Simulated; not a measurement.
# TiO2: substituted relatives

An exercise on one series of results from a longer session: the logs are not shown, and one member is left open.

Computed with an electronic-structure code (DFT r2SCAN+U, scalar-relativistic, plane waves, PAW, unless a step's input says otherwise).

1 further run of the same task is left out (set aside as unsound or not needed).

### Starting point

Symmetry: P4_2/mnm, No. 136, tetragonal system. Conventional cell: a = 4.597 Å, b = 4.597 Å, c = 2.993 Å, α = 90.00°, β = 90.00°, γ = 90.00°. Ti (site symmetry mmm) is surrounded by 6 O at 1.96 to 1.98 Å. Around O (site symmetry m2m) lie 3 Ti at 1.96 to 1.98 Å.

As a file:

```
Ti O
1.0
     4.59734    0.00000    0.00000
     0.00000    4.59734    0.00000
     0.00000    0.00000    2.99318
Ti O
2 4
Direct
  0.50000 0.50000 0.00000
  0.00000 0.00000 0.50000
  0.69483 0.69483 0.50000
  0.80517 0.19483 0.00000
  0.19483 0.80517 0.00000
  0.30517 0.30517 0.50000
```

It goes back to an entry of the Materials Project.

It is the result of an earlier relaxation at this level (volume 10.54 Å³/atom; gap on the mesh: 2.70 eV).

The first run:

input.yaml reads:

```yaml
crystal:
  lattice:
    - [4.5270503633, 0.0, 0.0]
    - [0.0, 4.5270503633, 0.0]
    - [0.0, 0.0, 2.9474153065]
  atoms:
    - { symbol: V, position: [0.5, 0.5, 0.0], spin: 2.0 }
    - { symbol: V, position: [0.0, 0.0, 0.5], spin: 2.0 }
    - { symbol: O, position: [0.6948338991, 0.6948338991, 0.5] }
    - { symbol: O, position: [0.8051661009, 0.1948338991, 0.0] }
    - { symbol: O, position: [0.1948338991, 0.8051661009, 0.0] }
    - { symbol: O, position: [0.3051661009, 0.3051661009, 0.5] }
basis:
  ecutwfc: 500
kpoints:
  mp_grid: { grid: [4, 4, 6] }
hamiltonian:
  xc: r2scan
  hubbard: { sites: [{ species: V, l: d, u_eff: 3.25 }] }
scf:
  occupations: { method: gaussian, width: 0.1 }
  lower_state_search: "off"
output:
  forces: true
  stress: true
  eigenvalues: true
  populations: true
magnetization:
  spin_polarized: true
```

Command:

```sh
$ dft run input.yaml --threads 1 --pin off --max-ram 2560MiB --backend cpu --events-out ev --progress --plain --runs-dir out
```

Among the steps run: A first look at the start (VO2); The relaxation (VO2); Second relaxation, mesh chosen anew (VO2); The gap over the whole zone (VO2).

One table of the session follows, with a row left open; its other results are not shown here.

It belongs to the step «The crystals compared». Lengths are those of the vectors of the cell that was run:

| swap | volume (Å³/atom) | a (Å) | b (Å) | c (Å) |
| --- | --- | --- | --- | --- |
| none | 10.54 | 4.597 | 4.597 | 2.993 |
| O → S, Ti → Zr | 23.29 | 6.114 | 6.114 | 3.738 |
| Ti → Ir | ? | ? | ? | ? |
| Ti → V | 9.90 | 4.443 | 4.443 | 3.008 |

Q: Estimate the row for Ti → Ir from the others.

The run gave: volume (Å³/atom): 10.61; a (Å): 4.487; b (Å): 4.487; c (Å): 3.162. In the column «volume (Å³/atom)» it lies between none (10.54) and O → S, Ti → Zr (23.29).

Lengths are those of the computed cell. Rows of earlier swaps come from the sessions before.

Limits of these values: The magnetic state reached may not be the lowest one. Warnings in the runs' records: stability check not made, filled band counts differ across k points.

Timing: 9 timed runs behind this (inputs of 6 atoms) took 16 s to 3.8 min of wall time each (median 67 s), on one thread of Intel Xeon at 2.5 GHz (Skylake/Cascade Lake) or virtual AMD Turin (Zen 5). For example: r2SCAN+U single point, 16 s; r2SCAN cell relaxation (2 runs), 40 to 41 s each; r2SCAN+U cell relaxation (3 runs), 72 s to 3.8 min each. This isn't a like-for-like benchmark. The hosts were shared, so the times are rough. The program was a development build.
